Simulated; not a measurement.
Computed properties of ZrRh

```xyz
2
Lattice="3.2827 0.0000 0.0000 0.0000 3.2827 0.0000 0.0000 0.0000 3.2827" Properties=species:S:1:pos:R:3 pbc="T T T"
Zr    1.6414    1.6414    1.6414
Rh    0.0000    0.0000    0.0000
```

Atoms are numbered in the order listed.

Structure from Materials Project entry mp-2808 (possibly hypothetical), not relaxed further.

Spin polarisation is left out, and whether a magnetic state lies lower isn't shown here.

All numbers are computed: DFT, r2SCAN, all-electron LAPW, scalar-relativistic; DFT, r2SCAN, PAW with the program's default frozen-core files, scalar-relativistic.

For LAPW: a Γ-centred 12×12×12 k mesh, Fermi–Dirac smearing of 0.05 eV, basis error target 1 meV/atom, no spin polarisation. PAW takes a cutoff of 500 eV at this cell (files made with PBE, cores remade for this functional). The runs share mesh, smearing and spin set-up. Values come from LAPW unless marked.

```yaml
Pressure_at_this_cell: -0.47 GPa
Band_gap: "none: with an odd electron count and no spin polarisation the bands can't all be full, a metal in this set-up (spin order or a larger cell could open a gap)"
Density_of_states_at_the_Fermi_level_0.2_eV_bin: 2.02 states/eV per cell
Volume_per_atom: 17.69 Å³
```

Question: Bader charges (from the PAW run): what does the calculation give?

Answer: Zr1 +1.57, Rh2 -1.57 e.

Question: Löwdin charges (with 0.17 e of the cell spilling out of the atomic basis, so their sizes and signs hang on that basis): what does the calculation give?

Answer: Zr1 0.31, Rh2 -0.14 e.

Run times: of two timed runs behind this (inputs of 2 atoms), the shorter took 12 s of wall time and the longer 20 s, on one thread (processor not recorded). The program was a development build.
